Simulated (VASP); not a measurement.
# TaC (Fm-3m) in VASP: notebook, part 2 of 2

VASP 6.6.1. Earlier steps stand in the parts before.

## 5. Core levels, PBE

File INCAR:

```
PREC = Accurate ; ENCUT = 520
EDIFF = 1E-6 ; ISMEAR = 0
SIGMA = 0.02 ; LREAL = False
LASPH = True ; NELM = 60
ALGO = Normal ; ISIF = 2
LWAVE = False ; LCHARG = False
GGA = PE ; ICORELEVEL = 1
```

File KPOINTS:

```
regular mesh
0
Gamma
  10 10 10
```

File POSCAR:

```
TaC
1.0
    0.0000000000      2.2230000000      2.2230000000
    2.2230000000      0.0000000000      2.2230000000
    2.2230000000      2.2230000000      0.0000000000
Ta C
1 1
Direct
    0.0000000000      0.0000000000      0.0000000000
    0.5000000000      0.5000000000      0.5000000000
```

Potentials or basis: VASP PAW PBE potentials, release 64 (Ta_pv, C).

On the command line:

```sh
cat potpaw_PBE.64/Ta_pv/POTCAR potpaw_PBE.64/C/POTCAR > POTCAR
mpirun -np 1 vasp_std > vasp.out
```

OUTCAR:

```text
PREC = Accurate
   ENCUT = 520
   EDIFF = 1E-6
   ISMEAR = 0
   LREAL = False
   LASPH = True
   NELM = 60
   ISIF = 2
   GGA = PE

 ion  position               nearest neighbor table
   1  0.000  0.000  0.000-   2 2.22   2 2.22   2 2.22   2 2.22   2 2.22   2 2.22
   2  0.500  0.500  0.500-   1 2.22   1 2.22   1 2.22   1 2.22   1 2.22   1 2.22

  LATTYP: Found a face centered cubic cell.
 ALAT       =     4.4460000000

  Lattice vectors:

 A1 = (   0.0000000000,   2.2230000000,   2.2230000000)
 A2 = (   2.2230000000,   0.0000000000,   2.2230000000)
 A3 = (   2.2230000000,   2.2230000000,   0.0000000000)

Analysis of symmetry for initial positions (statically):
=====================================================================
 Subroutine PRICEL returns:
 Original cell was already a primitive cell.

 Routine SETGRP: Setting up the symmetry group for a
 face centered cubic supercell.

 Subroutine GETGRP returns: Found 48 space group operations
 (whereof 48 operations were pure point group operations)
 out of a pool of 48 trial point group operations.

The static configuration has the point symmetry O_h .

Analysis of symmetry for dynamics (positions and initial velocities):
=====================================================================
 Subroutine PRICEL returns:
 Original cell was already a primitive cell.

 Routine SETGRP: Setting up the symmetry group for a
 face centered cubic supercell.

 Subroutine GETGRP returns: Found 48 space group operations
 (whereof 48 operations were pure point group operations)
 out of a pool of 48 trial point group operations.

The dynamic configuration has the point symmetry O_h .

 Subroutine INISYM returns: Found 48 space group operations
 (whereof 48 operations are pure point group operations),
 and found     1 'primitive' translations

----------------------------------------------------------------------------------------

                                     Primitive cell

  volume of cell :      21.9709

  direct lattice vectors                    reciprocal lattice vectors
     0.000000000  2.223000000  2.223000000    -0.224921278  0.224921278  0.224921278
     2.223000000  0.000000000  2.223000000     0.224921278 -0.224921278  0.224921278
     2.223000000  2.223000000  0.000000000     0.224921278  0.224921278 -0.224921278

  length of vectors
     3.143796749  3.143796749  3.143796749     0.389575080  0.389575080  0.389575080

  position of ions in fractional coordinates (direct lattice)
     0.000000000  0.000000000  0.000000000
     0.500000000  0.500000000  0.500000000

  ion indices of the primitive-cell ions
   primitive index   ion index
                 1           1
                 2           2

----------------------------------------------------------------------------------------

 KPOINTS: regular mesh

Automatic generation of k-mesh.
 Grid dimensions read from file:
 generate k-points for:   10   10   10

 Generating k-lattice:

  Cartesian coordinates                     Fractional coordinates (reciprocal lattice)
    -0.022492128  0.022492128  0.022492128     0.100000000  0.000000000  0.000000000
     0.022492128 -0.022492128  0.022492128     0.000000000  0.100000000  0.000000000
     0.022492128  0.022492128 -0.022492128     0.000000000  0.000000000  0.100000000
[... 40 lines left out ...]
   number of dos      NEDOS =    301   number of ions     NIONS =      2
   total plane-waves  NPLWV =  13824
   dimension x,y,z NGX =    24 NGY =   24 NGZ =   24
   dimension x,y,z NGXF=    48 NGYF=   48 NGZF=   48
   ions per type =               1   1
   NGX,Y,Z   is equivalent  to a cutoff of  12.69, 12.69, 12.69 a.u.
   NGXF,Y,Z  is equivalent  to a cutoff of  25.38, 25.38, 25.38 a.u.
 SYSTEM =  unknown system
   PREC   = accura    normal or accurate (medium, high low for compatibility)
   ISTART =      0    job   : 0-new  1-cont  2-samecut
   ICHARG =      2    charge: 1-file 2-atom 10-const
   ISPIN  =      1    spin polarized calculation?
   LNONCOLLINEAR =      F non collinear calculations
   LSORBIT =      F    spin-orbit coupling
   LASPH  =      T    aspherical Exc in radial PAW
   ENCUT  =  520.0 eV  38.22 Ry    6.18 a.u.   5.85  5.85  5.85*2*pi/ulx,y,z
   NELM   =     60;   NELMIN=  2; NELMDL= -5     # of ELM steps
   EDIFF  = 0.1E-05   stopping-criterion for ELM
   LREAL  =      F    real-space projection
   EDIFFG = 0.1E-04   stopping-criterion for IOM
   NSW    =      0    number of steps for IOM
   IBRION =     -1    ionic relax: 0-MD 1-quasi-New 2-CG
   NFREE  =      0    steps in history (QN), initial steepest desc. (CG)
   ISIF   =      2    stress and relaxation
   ISYM   =      2    0-nonsym 1-usesym 2-fastsym
   POTIM  = 0.5000    time-step for ionic-motion
   TEBEG  =    0.0;   TEEND  =   0.0 temperature during run
   PSTRESS=    0.0 pullay stress
   NELECT =      15.0000    total number of electrons
   NUPDOWN=      -1.0000    fix difference up-down
   EMIN   =  10.00;   EMAX   =-10.00  energy-range for DOS
   EFERMI =   0.00;   METHOD = LEGACY
   ISMEAR =     0;   SIGMA  =   0.02  broadening in eV -4-tet -1-fermi 0-gaus
   EFERMI_NEDOS =   21; number of points for ismear=-14 and -15
   IALGO  =     38    algorithm
   IMIX   =      4    mixing-type and parameters
     AMIX     =   0.40;   BMIX     =  1.00
     AMIX_MAG =   1.60;   BMIX_MAG =  1.00
  volume/ion in A,a.u.               =      10.99        74.13
  Fermi-wavevector in a.u.,A,eV,Ry     =   1.441526  2.724089 28.272865  2.077997
  Thomas-Fermi vector in A             =   2.560148
   LORBIT       =      0    0 simple, 1 ext, 2 COOP (PROOUT), +10 PAW based schemes
   GGA     = PE    functional components
   LHFCALC =     F    Hartree Fock is set to
   AEXX    =    0.0000 exact exchange contribution
   IVDW    =     0    specifies the selected vdW correction
   LEPSILON=     F    determine dielectric tensor
   LRPA    =     F    only Hartree local field effects (RPA)
 non-spin polarized calculation
 Gauss-broadening in eV      SIGMA  =   0.02
  energy-cutoff  :      520.00
  volume of cell :       21.97
 maximum number of plane-waves:       609
   NGX = 11   NGY = 11   NGZ = 11

 number of electron      15.0000001 magnetization

 Free energy of the ion-electron system (eV)
  ---------------------------------------------------
  ext. energy  EPLUGINS =         0.00000000
  ---------------------------------------------------
  free energy    TOTEN  =       -22.20145981 eV

  energy without entropy =      -22.20128821  energy(sigma->0) =      -22.20137401

 the core state eigenenergies are
   1-  1s -67330.2783  2s -11556.0660  2p -10123.2408  3s  -2637.6157  3p  -2211.6578
       3d  -1715.3907  4s   -527.6997  4p   -388.0198  4d   -209.4149  4f    -12.0656
       5s    -60.3121
   2-  1s   -257.3899

 E-fermi :   8.3769     XC(G=0): -13.2352

 val. band max:        8.3724277372   @ k =   0.2000   0.0000   0.0000
 cond. band min:       8.5748540517   @ k =  -0.4000   0.3000   0.0000
 fundamental gap:      0.2024263145
 Fermi energy:         8.3769339522

 k-point     1 :       0.0000    0.0000    0.0000
  band No.  band energies     occupation
      1     -26.5868      2.00000
      2     -26.5868      2.00000
      3     -26.5868      2.00000
      4      -6.4053      2.00000
      5       7.1162      2.00000
      6       7.1162      2.00000
      7       7.1162      2.00000
      8       7.9722      2.00000
      9       7.9722      2.00000
     10       7.9722      2.00000
     11       9.1230      0.00000
[... 267 lines left out ...]
 k-point    21 :      -0.3000    0.2000    0.0000
  band No.  band energies     occupation
      1     -27.1417      2.00000
      2     -26.8453      2.00000
      3     -26.6646      2.00000
      4      -3.0547      2.00000
      5       1.1217      2.00000

------------------------ aborting loop because EDIFF is reached ----------------------------------------

  FORCE on cell =-STRESS in cart. coord.  units (eV):
  Direction    XX          YY          ZZ          XY          YZ          ZX
  --------------------------------------------------------------------------------------
  -------------------------------------------------------------------------------------
  Total        1.0063986      1.0063986      1.0063986     -0.0000000      0.0000000      0.0000000
  in kB       73.3892103     73.3892103     73.3892103     -0.0000000      0.0000000      0.0000000
  external PRESSURE =      73.3892103 kB  Pullay stress =       0.0000000 kB

 VOLUME and BASIS-vectors are now :
 -----------------------------------------------------------------------------
  energy-cutoff  :      520.00
  volume of cell :       21.97
      direct lattice vectors                 reciprocal lattice vectors
     0.000000000  2.223000000  2.223000000    -0.224921278  0.224921278  0.224921278
     2.223000000  0.000000000  2.223000000     0.224921278 -0.224921278  0.224921278
     2.223000000  2.223000000  0.000000000     0.224921278  0.224921278 -0.224921278

 POSITION                                       TOTAL-FORCE (eV/Angst)
 -----------------------------------------------------------------------------------
      0.00000      0.00000      0.00000        -0.000000      0.000000      0.000000
      2.22300      2.22300      2.22300         0.000000     -0.000000     -0.000000
 -----------------------------------------------------------------------------------
    total drift:                                0.000000     -0.000000     -0.000000

  FREE ENERGIE OF THE ION-ELECTRON SYSTEM (eV)
  ---------------------------------------------------
  free  energy   TOTEN  =       -22.2014598131 eV

  energy  without entropy=      -22.2012882089  energy(sigma->0) =      -22.20137401
```

OSZICAR:

```text
N       E                     dE             d eps       ncg     rms          rms(c)
DAV:   1     0.751824429881E+02    0.75182E+02   -0.82455E+03  1034   0.133E+03
DAV:   2    -0.223185213717E+02   -0.97501E+02   -0.94182E+02  1194   0.316E+02
DAV:   3    -0.256083701011E+02   -0.32898E+01   -0.31426E+01  1340   0.502E+01
DAV:   4    -0.256645657211E+02   -0.56196E-01   -0.56001E-01  1186   0.570E+00
DAV:   5    -0.256654813959E+02   -0.91567E-03   -0.91531E-03  1374   0.619E-01    0.250E+01
DAV:   6    -0.222764528629E+02    0.33890E+01   -0.16053E+01  1131   0.318E+01    0.977E+00
DAV:   7    -0.222266785130E+02    0.49774E-01   -0.31143E-01  1154   0.516E+00    0.585E+00
DAV:   8    -0.222031634071E+02    0.23515E-01   -0.67264E-02  1120   0.242E+00    0.379E-01
DAV:   9    -0.222017076376E+02    0.14558E-02   -0.12303E-02  1173   0.720E-01    0.177E-01
DAV:  10    -0.222014666398E+02    0.24100E-03   -0.15831E-03  1187   0.378E-01    0.242E-02
DAV:  11    -0.222014631209E+02    0.35189E-05   -0.38680E-05  1220   0.728E-02    0.184E-02
DAV:  12    -0.222014600152E+02    0.31057E-05   -0.91625E-06  1184   0.306E-02    0.686E-03
DAV:  13    -0.222014598131E+02    0.20208E-06   -0.28126E-07   562   0.675E-03
   1 F= -.22201460E+02 E0= -.22201374E+02  d E =-.171604E-03
```

It took 6.1 s on 1 thread of Intel Xeon Platinum 8559C (Emerald Rapids), shared host; peak memory 0.14 GiB.

Results:

```
Free energy            : -22.2015 eV
Pressure               : 7.3 GPa
Band gap on the k mesh : none (metal or under the smearing width)
```

Core levels (eV, on the scale of the bands):
```tsv
atom	levels
1 Ta	1s -67330.3, 2s -11556.1, 2p -10123.2, 3s -2637.6, 3p -2211.7, 3d -1715.4, 4s -527.7, 4p -388.0, 4d -209.4, 4f -12.1, 5s -60.3
2 C	1s -257.4
```

Spin-orbit coupling is left out, which matters for the levels of Ta.

## 6. For comparison

An earlier run on the cell as given: functional PBE; potentials or basis VASP PAW PBE potentials, release 64 (Ta_pv, C); cutoff 520 eV; k mesh 10 × 10 × 10; occupations fermi-dirac, width 0.05 eV; no spin polarisation.

- Pressure: 7.3 GPa
- Band gap on the k mesh: none (metal or under the smearing width)

## 7. The runs side by side

| task | smearing | k mesh for the DOS | occupations for the DOS | gap on the mesh (eV) | pressure (GPa) |
| --- | --- | --- | --- | --- | --- |
| optical spectrum | gaussian 0.02 eV | - | - | none | 7.3 |
| density of states | gaussian 0.02 eV | 15 × 15 × 15 | tetrahedron | - | - |
| electric field gradients | gaussian 0.02 eV | - | - | none | 7.3 |
| core levels | gaussian 0.02 eV | - | - | none | 7.3 |
| single point | fermi-dirac 0.05 eV | - | - | none | 7.3 |

Alike in all rows: level PBE; potentials or basis VASP PAW PBE potentials, release 64 (Ta_pv, C); no spin polarisation; cell as given; k mesh 10 × 10 × 10; cutoff (eV) 520.

Every run on the cell as given and a fine mesh finds a metal.

Caveats: spectra need much finer meshes, so this one isn't converged (some runs); independent-particle spectra lack excitons (some runs); the intraband (Drude) part of a metal's response may be missing (some runs); tetrahedron occupations give inexact forces and stress in metals (some runs).

Absolute energies hang on the potentials; compare differences alone.
